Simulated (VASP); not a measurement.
# AgO2 (P6_3/mmc) in VASP: single point with PBE

Aim: the single point of AgO2 with PBE.

Everything below comes from runs of VASP 6.6.1. Logs are shortened: lines on timing, memory, paths and dates and some standing lists are left out, and cuts for length are marked.

**1. The cell of the first run**

The structure is hexagonal, space group P6_3/mmc (No. 194). Conventional cell: a = 2.997 Å, b = 2.997 Å, c = 10.195 Å, α = 90.00°, β = 90.00°, γ = 120.00°. Ag (site symmetry -6m2) has 6 O at 2.10 Å as nearest neighbours. O (site symmetry 3m) has 3 Ag at 2.10 Å and 1 O at 2.38 Å as nearest neighbours.

The cell comes from a database or a generator and needn't be the stable form of this composition.

**2. Single point, PBE (Nb replaced by Ag, lengths x 0.961, strained and moved within the space group)**

INCAR

```
SYSTEM = AgO2
PREC = Accurate ; ENCUT = 520
EDIFF = 1E-6 ; ISMEAR = 0
SIGMA = 0.1 ; LREAL = .False.
LASPH = .True. ; NELM = 100
ALGO = Fast ; ISIF = 2
LWAVE = .False. ; LCHARG = .False.
GGA = PE ; NBANDS = 32
```

KPOINTS

```
regular mesh
0
Gamma
  9 9 2
  0 0 0
```

POSCAR

```
AgO2
1.0
    2.9974347493      0.0000000000      0.0000000000
   -1.4987173747      2.5958546392      0.0000000000
    0.0000000000      0.0000000000     10.1951335683
Ag O
2 4
Direct
    0.3333333300      0.6666666700      0.7500000000
    0.6666666700      0.3333333300      0.2500000000
    0.3333333300      0.6666666700      0.3667400000
    0.3333333300      0.6666666700      0.1332600000
    0.6666666700      0.3333333300      0.8667400000
    0.6666666700      0.3333333300      0.6332600000
```

Potentials or basis: VASP PAW PBE potentials, release 64 (Ag, O).

Run with:

```bash
$ cat potpaw_PBE.64/Ag/POTCAR potpaw_PBE.64/O/POTCAR > POTCAR
$ mpirun -np 1 vasp_std > vasp.out
```

OUTCAR:

```text
SYSTEM = AgO2
   PREC = Accurate
   ENCUT = 520
   EDIFF = 1E-6
   ISMEAR = 0
   LREAL = .False.
   LASPH = .True.
   NELM = 100
   ISIF = 2
   GGA = PE

 ion  position               nearest neighbor table
   1  0.333  0.667  0.750-   5 2.10   6 2.10   5 2.10   6 2.10   5 2.10   6 2.10
   2  0.667  0.333  0.250-   3 2.10   4 2.10   3 2.10   4 2.10   3 2.10   4 2.10
   3  0.333  0.667  0.367-   2 2.10   2 2.10   2 2.10
   4  0.333  0.667  0.133-   2 2.10   2 2.10   2 2.10
   5  0.667  0.333  0.867-   1 2.10   1 2.10   1 2.10
   6  0.667  0.333  0.633-   1 2.10   1 2.10   1 2.10

  LATTYP: Found a hexagonal cell.
 ALAT       =     2.9974347493
 C/A-ratio  =     3.4012862401

  Lattice vectors:

 A1 = (   2.9974347493,   0.0000000000,   0.0000000000)
 A2 = (  -1.4987173747,   2.5958546392,   0.0000000000)
 A3 = (   0.0000000000,   0.0000000000,  10.1951335683)

Analysis of symmetry for initial positions (statically):
=====================================================================
 Subroutine PRICEL returns:
 Original cell was already a primitive cell.

 Routine SETGRP: Setting up the symmetry group for a
 hexagonal supercell.

 Subroutine GETGRP returns: Found 24 space group operations
 (whereof 12 operations were pure point group operations)
 out of a pool of 24 trial point group operations.

The static configuration has the point symmetry D_3d.
 The point group associated with its full space group is D_6h.

Analysis of symmetry for dynamics (positions and initial velocities):
=====================================================================
 Subroutine PRICEL returns:
 Original cell was already a primitive cell.

 Routine SETGRP: Setting up the symmetry group for a
 hexagonal supercell.

 Subroutine GETGRP returns: Found 24 space group operations
 (whereof 12 operations were pure point group operations)
 out of a pool of 24 trial point group operations.

The dynamic configuration has the point symmetry D_3d.
 The point group associated with its full space group is D_6h.

 Subroutine INISYM returns: Found 24 space group operations
 (whereof 12 operations are pure point group operations),
 and found     1 'primitive' translations

----------------------------------------------------------------------------------------

                                     Primitive cell

  volume of cell :      79.3274

  direct lattice vectors                    reciprocal lattice vectors
     2.997434749  0.000000000  0.000000000     0.333618605  0.192614791  0.000000000
    -1.498717375  2.595854639  0.000000000     0.000000000  0.385229583  0.000000000
     0.000000000  0.000000000 10.195133568     0.000000000  0.000000000  0.098086013

  length of vectors
     2.997434749  2.997434749 10.195133568     0.385229583  0.385229583  0.098086013

  position of ions in fractional coordinates (direct lattice)
     0.333333330  0.666666670  0.750000000
     0.666666670  0.333333330  0.250000000
     0.333333330  0.666666670  0.366740000
     0.333333330  0.666666670  0.133260000
     0.666666670  0.333333330  0.866740000
     0.666666670  0.333333330  0.633260000

  ion indices of the primitive-cell ions
   primitive index   ion index
                 1           1
                 2           2
                 3           3
                 4           4
                 5           5
                 6           6

----------------------------------------------------------------------------------------

 KPOINTS: regular mesh

Automatic generation of k-mesh.
 Grid dimensions read from file:
 generate k-points for:    9    9    2

 Generating k-lattice:

  Cartesian coordinates                     Fractional coordinates (reciprocal lattice)
     0.037068734  0.021401643  0.000000000     0.111111111  0.000000000  0.000000000
     0.000000000  0.042803287  0.000000000     0.000000000  0.111111111  0.000000000
     0.000000000  0.000000000  0.049043006     0.000000000  0.000000000  0.500000000

  Length of vectors
     0.042803287  0.042803287  0.049043006

  Shift w.r.t. Gamma in fractional coordinates (k-lattice)
     0.000000000  0.000000000  0.000000000

 Subroutine IBZKPT returns following result:
 ===========================================

 Found     24 irreducible k-points:

 Following reciprocal coordinates:
            Coordinates               Weight
  0.000000  0.000000  0.000000      1.000000
  0.111111 -0.000000  0.000000      6.000000
  0.222222 -0.000000  0.000000      6.000000
  0.333333  0.000000  0.000000      6.000000
  0.444444 -0.000000  0.000000      6.000000
  0.111111  0.111111  0.000000      6.000000
[... 16 lines left out ...]
  0.333333  0.222222  0.500000     12.000000
  0.333333  0.333333  0.500000      2.000000
   k-points           NKPTS =     24   k-points in BZ     NKDIM =     24   number of bands    NBANDS=     32
   number of dos      NEDOS =    301   number of ions     NIONS =      6
   total plane-waves  NPLWV =  46080
   dimension x,y,z NGX =    24 NGY =   24 NGZ =   80
   dimension x,y,z NGXF=    48 NGYF=   48 NGZF=  160
   ions per type =               2   4
   NGX,Y,Z   is equivalent  to a cutoff of  13.31, 13.31, 13.05 a.u.
   NGXF,Y,Z  is equivalent  to a cutoff of  26.62, 26.62, 26.09 a.u.
 SYSTEM =  AgO2
   PREC   = accura    normal or accurate (medium, high low for compatibility)
   ISTART =      0    job   : 0-new  1-cont  2-samecut
   ICHARG =      2    charge: 1-file 2-atom 10-const
   ISPIN  =      1    spin polarized calculation?
   LNONCOLLINEAR =      F non collinear calculations
   LSORBIT =      F    spin-orbit coupling
   LASPH  =      T    aspherical Exc in radial PAW
   ENCUT  =  520.0 eV  38.22 Ry    6.18 a.u.   5.57  5.57 18.96*2*pi/ulx,y,z
   NELM   =    100;   NELMIN=  2; NELMDL= -5     # of ELM steps
   EDIFF  = 0.1E-05   stopping-criterion for ELM
   LREAL  =      F    real-space projection
   EDIFFG = 0.1E-04   stopping-criterion for IOM
   NSW    =      0    number of steps for IOM
   IBRION =     -1    ionic relax: 0-MD 1-quasi-New 2-CG
   NFREE  =      0    steps in history (QN), initial steepest desc. (CG)
   ISIF   =      2    stress and relaxation
   ISYM   =      2    0-nonsym 1-usesym 2-fastsym
   POTIM  = 0.5000    time-step for ionic-motion
   TEBEG  =    0.0;   TEEND  =   0.0 temperature during run
   PSTRESS=    0.0 pullay stress
   NELECT =      46.0000    total number of electrons
   NUPDOWN=      -1.0000    fix difference up-down
   EMIN   =  10.00;   EMAX   =-10.00  energy-range for DOS
   EFERMI =   0.00;   METHOD = LEGACY
   ISMEAR =     0;   SIGMA  =   0.10  broadening in eV -4-tet -1-fermi 0-gaus
   EFERMI_NEDOS =   21; number of points for ismear=-14 and -15
   IALGO  =     68    algorithm
   IMIX   =      4    mixing-type and parameters
     AMIX     =   0.40;   BMIX     =  1.00
     AMIX_MAG =   1.60;   BMIX_MAG =  1.00
  volume/ion in A,a.u.               =      13.22        89.22
  Fermi-wavevector in a.u.,A,eV,Ry     =   1.365169  2.579795 25.356995  1.863687
  Thomas-Fermi vector in A             =   2.491421
   LORBIT       =      0    0 simple, 1 ext, 2 COOP (PROOUT), +10 PAW based schemes
   GGA     = PE    functional components
   LHFCALC =     F    Hartree Fock is set to
   AEXX    =    0.0000 exact exchange contribution
   IVDW    =     0    specifies the selected vdW correction
   LEPSILON=     F    determine dielectric tensor
   LRPA    =     F    only Hartree local field effects (RPA)
 non-spin polarized calculation
 RMM-DIIS sequential band-by-band and
 Gauss-broadening in eV      SIGMA  =   0.10
  energy-cutoff  :      520.00
  volume of cell :       79.33
 maximum number of plane-waves:      2186
 NGX is ok and might be reduce to    24
   NGX = 11   NGY = 11   NGZ = 37

 number of electron      45.9999999 magnetization

 Free energy of the ion-electron system (eV)
  ---------------------------------------------------
  ext. energy  EPLUGINS =         0.00000000
  ---------------------------------------------------
  free energy    TOTEN  =       -19.92087433 eV

  energy without entropy =      -19.86940847  energy(sigma->0) =      -19.89514140

 E-fermi :   2.5879     XC(G=0): -10.3765

 val. band max:        2.5751772030   @ k =   0.1111  -0.0000   0.0000
 cond. band min:       2.5880510102   @ k =   0.1111  -0.0000   0.0000
 fundamental gap:      0.0128738072
 Fermi energy:         2.5878595399

 k-point     1 :       0.0000    0.0000    0.0000
  band No.  band energies     occupation
      1     -15.9864      2.00000
      2     -15.8745      2.00000
      3     -14.6783      2.00000
      4     -14.5154      2.00000
      5      -4.0938      2.00000
      6      -3.7443      2.00000
[... 24 lines left out ...]
     31      14.2031      0.00000
     32      17.9254      0.00000

 k-point     2 :       0.1111   -0.0000    0.0000
  band No.  band energies     occupation
      1     -15.9017      2.00000
      2     -15.7944      2.00000
      3     -14.6584      2.00000
      4     -14.5057      2.00000
      5      -3.9635      2.00000
      6      -3.6221      2.00000
[... 24 lines left out ...]
     31      14.2866      0.00000
     32      18.1299      0.00000

 k-point     3 :       0.2222   -0.0000    0.0000
  band No.  band energies     occupation
      1     -15.6835      2.00000
      2     -15.5911      2.00000
      3     -14.6054      2.00000
      4     -14.4805      2.00000
      5      -3.8688      2.00000
      6      -3.6480      2.00000
[... 24 lines left out ...]
     31      14.5344      0.00000
     32      17.0985      0.00000

 k-point     4 :       0.3333    0.0000    0.0000
  band No.  band energies     occupation
      1     -15.4280      2.00000
      2     -15.3603      2.00000
      3     -14.5396      2.00000
      4     -14.4535      2.00000
      5      -3.9061      2.00000
      6      -3.7248      2.00000
[... 24 lines left out ...]
     31      15.0819      0.00000
     32      15.8314      0.00000

 k-point     5 :       0.4444   -0.0000    0.0000
  band No.  band energies     occupation
      1     -15.2541      2.00000
      2     -15.2131      2.00000
      3     -14.4896      2.00000
      4     -14.4406      2.00000
      5      -3.7871      2.00000
      6      -3.6534      2.00000
[... 584 lines left out ...]
     31      15.6197      0.00000
     32      15.6245      0.00000

 k-point    22 :       0.2222    0.2222    0.5000
  band No.  band energies     occupation
      1     -15.2903      2.00000
      2     -15.2903      2.00000
      3     -14.4709      2.00000
      4     -14.4709      2.00000
      5      -3.6066      2.00000
      6      -3.6066      2.00000
[... 24 lines left out ...]
     31      14.9112      0.00000
     32      14.9112      0.00000

 k-point    23 :       0.3333    0.2222    0.5000
  band No.  band energies     occupation
      1     -15.1687      2.00000
      2     -15.1687      2.00000
      3     -14.4439      2.00000
      4     -14.4439      2.00000
      5      -3.9219      2.00000
      6      -3.9219      2.00000
[... 24 lines left out ...]
     31      15.3972      0.00000
     32      15.3984      0.00000

 k-point    24 :       0.3333    0.3333    0.5000
  band No.  band energies     occupation
      1     -15.1281      2.00000
      2     -15.1281      2.00000
      3     -14.4329      2.00000
      4     -14.4329      2.00000
      5      -4.1044      2.00000
      6      -4.1044      2.00000
[... 24 lines left out ...]
     31      15.9323      0.00000
     32      15.9328      0.00000

------------------------ aborting loop because EDIFF is reached ----------------------------------------

  FORCE on cell =-STRESS in cart. coord.  units (eV):
  Direction    XX          YY          ZZ          XY          YZ          ZX
  --------------------------------------------------------------------------------------
  -------------------------------------------------------------------------------------
  Total        8.0223293      8.0223293      4.1666065     -0.0000000      0.0000000     -0.0000000
  in kB      162.0272431    162.0272431     84.1530842     -0.0000000      0.0000000     -0.0000000
  external PRESSURE =     136.0691901 kB  Pullay stress =       0.0000000 kB

 VOLUME and BASIS-vectors are now :
 -----------------------------------------------------------------------------
  energy-cutoff  :      520.00
  volume of cell :       79.33
      direct lattice vectors                 reciprocal lattice vectors
     2.997434749  0.000000000  0.000000000     0.333618605  0.192614791  0.000000000
    -1.498717375  2.595854639  0.000000000     0.000000000  0.385229583  0.000000000
     0.000000000  0.000000000 10.195133568     0.000000000  0.000000000  0.098086013

 POSITION                                       TOTAL-FORCE (eV/Angst)
 -----------------------------------------------------------------------------------
     -0.00000      1.73057      7.64635         0.000000     -0.000000      0.000000
      1.49872      0.86528      2.54878        -0.000000      0.000000      0.000000
     -0.00000      1.73057      3.73896         0.000000     -0.000000      0.981980
     -0.00000      1.73057      1.35860         0.000000     -0.000000     -0.981980
      1.49872      0.86528      8.83653        -0.000000      0.000000      0.981980
      1.49872      0.86528      6.45617        -0.000000      0.000000     -0.981980
 -----------------------------------------------------------------------------------
    total drift:                               -0.000009      0.000005      0.000000

  FREE ENERGIE OF THE ION-ELECTRON SYSTEM (eV)
  ---------------------------------------------------
  free  energy   TOTEN  =       -19.9208743299 eV

  energy  without entropy=      -19.8694084661  energy(sigma->0) =      -19.89514140
```

It took 55 s on 1 thread of Intel Xeon Platinum 8488C (Sapphire Rapids), shared host; peak memory 0.22 GiB.

Results:

```
Free energy            : -19.9209 eV
Pressure               : 13.6 GPa
Largest force          : 0.982 eV/Å
Band gap on the k mesh : none (metal or under the smearing width)
```

Forces in eV/Å, atoms in the order of the input:
```
Ag   0.000  0.000  0.000
Ag   0.000  0.000  0.000
O    0.000  0.000  0.982
O    0.000  0.000 -0.982
O    0.000  0.000  0.982
O    0.000  0.000 -0.982
```
